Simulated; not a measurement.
Write the native input for the program that does the following.

```yaml
Task: single point
Functional: PBEsol
Potentials_or_basis: built-in PAW
Cutoff: "420 eV (not typed: the program's choice for these potentials)"
k_mesh: 9 × 9 × 7
Occupations: fermi-dirac, width 0.05 eV
Spin: collinear spin, ferrimagnetic start
Starting_moments: "[3.0, -1.5, 0.0, 0.0] μB"
```

The system is CrN.

```
CELL_PARAMETERS angstrom
2.93230 0.00000 0.00000
0.00000 2.93230 0.00000
0.00000 0.00000 4.13465
ATOMIC_POSITIONS crystal
Cr 0.50000 0.00000 0.26988
Cr 0.00000 0.50000 0.73012
N 0.00000 0.50000 0.23500
N 0.50000 0.00000 0.76501
```

The cell is a database's computed one.

The input as run:

input.yaml

```yaml
crystal:
  lattice:
    - [2.9323028812, 0.0, 0.0]
    - [0.0, 2.9323028812, 0.0]
    - [0.0, 0.0, 4.134653]
  atoms:
    - { symbol: Cr, position: [0.5, 0.0, 0.26988], spin: 3.0 }
    - { symbol: Cr, position: [0.0, 0.5, 0.73012], spin: -1.5 }
    - { symbol: "N", position: [0.0, 0.5, 0.234995] }
    - { symbol: "N", position: [0.5, 0.0, 0.765005] }
hamiltonian:
  xc: pbesol
  pseudopotentials: { kind: paw }
magnetization:
  spin_polarized: true
kpoints:
  mp_grid: { grid: [9, 9, 7] }
scf:
  occupations: { method: fermi_dirac, width: 0.05 }
output:
  forces: true
  stress: true
  eigenvalues: true
```

Potentials or basis: built-in PAW.

Command:

```console
$ dft run input.yaml --threads 2 --pin off --max-ram 5632MiB --backend cpu --events-out ev --progress --plain --runs-dir out
```

Results of the run:

```json
{"Pressure": "-14.3 GPa", "Largest force": "0.314 eV/Å", "Band gap on the k mesh": "none (metal or under the smearing width)", "Net moment": "0.00 μB per cell", "Absolute moment": "4.71 μB per cell", "Site moments": "Cr +1.93, -1.93; N +0.02, -0.02 μB"}
```

Caveat: the pressure holds a Pulay correction of +0.6 GPa for the finite cutoff; the PAW data sets come from PBE, with cores solved anew for the run's functional, which leaves a small shift of forces and pressure.

It took 11 s on 2 threads of Arm Neoverse V1, with other jobs on the host, peak memory 0.42 GiB.
